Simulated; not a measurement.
A 4-atom cell of AgI (P4/nmm) from a materials database, relaxed with r2SCAN+rVV10: the symmetry is P4/nmm (No. 129, tetragonal); a = 4.395 Å, c = 6.431 Å in the conventional setting, 31.06 Å³ an atom. Around Ag lie 4 I at 2.89 Å; around I lie 4 Ag at 2.89 Å. The primitive cell holds 4 atoms in 124.25 Å³. No spin polarisation and no zero-point or thermal motion.

Computed values: PBE gives a gap of 1.34 eV and PBE0 (25 % exact exchange) 3.05 eV; one over PBE's mean ε∞ is 0.177. HSE06 (4×4×4) gives a least gap of 2.38 eV, direct.

Question: What is the density?

Answer: The cell holds 2 Ag, 2 I: M = 2×107.868 + 2×126.904 = 469.54 u in V = 124.25 Å³. ρ = 1.66054 × M/V = 1.66054 × 469.54/124.25 = 6.275 g/cm³, for the static r2SCAN+rVV10 lattice.

Question: Taking the gap as linear in the share of unscreened exchange, estimate the gap of the hybrid whose share is 1/ε∞.

Answer: The slope is (3.05 − 1.34)/0.25 = 6.84 eV per unit share, so E_g ≈ 1.34 + 6.84 × 0.177 = 2.55 eV. The run with that share gives 2.54 eV (4×4×4 mesh), -0.01 eV from the straight line.

Question: At what wavelength does absorption set in by HSE06, excitons left aside?

Answer: λ = 1239.84 eV nm/E: 521 nm for the least gap. The direct edge lies in the visible range.

No spin-orbit coupling is included; it can move band edges with weight on the heavy atoms by tenths of an eV.

The meshes of the hybrids are coarse, so their gaps aren't converged to the digits shown.

Time and hardware: 8 timed runs behind this (inputs of 4 atoms) took 6.4 s to 3.9 min of wall time each (median 2.2 min), on 2 threads of AMD EPYC 7R43 (Zen 3) or Arm Neoverse V1. Of these: PBE band structure, 11 s; r2SCAN+rVV10 relaxation, 1.7 min; PBE0 single point, 3.2 min; HSE06 single point, 3.5 min. The times give a sense of scale, and aren't a controlled comparison. The hosts were shared, and the program was a development build.
